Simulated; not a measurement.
# Rh: from pressures at one cell to lattice constants

Space group Fm-3m (No. 225). a = 3.806 Å, b = 3.806 Å, c = 3.806 Å, α = 90.00°, β = 90.00°, γ = 90.00°
| atom | site | symmetry | x | y | z |
| --- | --- | --- | --- | --- | --- |
| Rh | 4a | m-3m | 0.0000 | 0.0000 | 0.0000 |

The runs use the primitive cell with vectors (0.000, 1.903, 1.903), (1.903, 0.000, 1.903), (1.903, 1.903, 0.000) Å, to which the k mesh refers.

The structure is cubic, space group Fm-3m (No. 225). Conventional cell: a = 3.806 Å, b = 3.806 Å, c = 3.806 Å, α = 90.00°, β = 90.00°, γ = 90.00°. Rh (site symmetry m-3m) is surrounded by 12 Rh at 2.69 Å.

The cell is the one relaxed in the Materials Project (mp-74), not relaxed further here; entries there can be hypothetical.

Spin polarisation is left out, and whether a magnetic state lies lower isn't shown here.

All-electron LAPW, scalar-relativistic.

The runs use a Γ-centred 18×18×18 k mesh, Fermi–Dirac smearing of 0.05 eV, basis error target 0.5 meV/atom, no spin polarisation.

With LDA, a Birch–Murnaghan fit over five volumes gives V0 = 13.23 Å³/atom, B0 = 318.0 GPa and B0′ = 5.13. At the listed cell (13.78 Å³/atom) the functionals give these pressures:

```
functional  P (GPa)
       LDA   -11.80
    PBEsol    -5.74
    r²SCAN    -1.21
       PBE     5.10
```

(1) Taking the stiffness at this cell, B = B0 + B0′P = 257.4 GPa, to hold for all functionals, estimate each one's zero-pressure volume for this shape.

Results:

(1) Murnaghan's form from the cell, V0 = V (1 − B0′P/B)^(−1/B0′), gives PBEsol 13.49, r²SCAN 13.72, PBE 14.07 Å³/atom, against 13.23 for LDA; in length, PBEsol +0.7 %, r²SCAN +1.2 %, PBE +2.1 % from LDA. Each functional's own stiffness differs, by 20 to 30 % at times, and the shifts of volume are uncertain by as much.

Time and hardware: 8 timed runs behind this took 9.7 to 20 s of wall time each (median 14 s), on one thread of Arm Neoverse V2 (where recorded). Launch command: `dft run input.yaml --threads 1 --pin off --max-ram 2048MiB --backend cpu --events-out ev --progress --plain --runs-dir out`. Some hosts were shared, and the program was a development build.
